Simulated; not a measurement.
A crystal relaxed with r2SCAN in a plane-wave code has space group Imm2 (No. 44) and a = 5.752 Å, b = 8.967 Å, c = 9.986 Å.

| atom | site | x | y | z |
| --- | --- | --- | --- | --- |
| Xx | 2b | 0.5000 | 0.0000 | 0.4567 |
| Xx | 2a | 0.0000 | 0.0000 | 0.0553 |
| Ti | 4d | 0.0000 | 0.7960 | 0.6694 |
| Al | 4d | 0.0000 | 0.3128 | 0.3292 |
| O | 8e | 0.2468 | 0.7729 | 0.2566 |
| O | 4d | 0.0000 | 0.2739 | 0.5017 |
| O | 2b | 0.5000 | 0.0000 | 0.7996 |
| O | 2a | 0.0000 | 0.0000 | 0.6612 |

The r2SCAN gap is indirect, 4.51 eV (S to W), below the direct gap of 4.52 eV at X. Least and direct gap differ so little that the kind isn't settled. A second conduction valley, at F₂, lies only 12 meV higher, so their order isn't settled. HSE06 gives an indirect gap of 5.80 eV, from S to W; the least direct gap is 5.84 eV at S. A second conduction valley, at F₂, lies only 24 meV higher, so their order isn't settled. Meshes: r2SCAN 6×6×6, HSE06 4×4×4. r2SCAN's ε∞ is 2.9, 2.8 and 2.9 along x, y and z.

Question: Which element is Xx?
A. Na
B. Cs
C. H
D. Rb

Answer: B. Xx is Cs: CsTiAlO4 (Imm2) from a database of computed structures. Around Cs lie 11 O at 3.20–3.81 Å; around Cs lie 10 O at 3.19–3.85 Å; around Ti lie 4 O at 1.79–1.83 Å; around Al lie 4 O at 1.70–1.77 Å; around O lie 1 Al at 1.77 Å and 1 Ti at 1.81 Å and 2 Cs at 3.19–3.20 Å; around O lie 1 Al at 1.76 Å and 1 Ti at 1.79 Å and 4 Cs at 3.56–3.81 Å; around O lie 2 Al at 1.70 Å and 3 Cs at 3.42–3.85 Å; around O lie 2 Ti at 1.83 Å and 2 Cs at 3.53 Å.

No spin polarisation and no zero-point or thermal motion.

Spin-orbit coupling is left out.

For a response run the program warns that the ground state's bands aren't all converged, so ε∞ carries an extra error.

Run times: 7 timed runs behind this (inputs of 14 atoms) needed 4.9 s to 2.7 min of wall time each (median 26 s), on one NVIDIA H100 GPU, with 2 threads of AMD EPYC 7R13 (Zen 3). For example: r2SCAN single point, 5.6 s; r2SCAN relaxation, 26 s; HSE06 single point, 2.5 min. Each time covers all that its run computed. The hosts were shared with other jobs. The program was a development build.
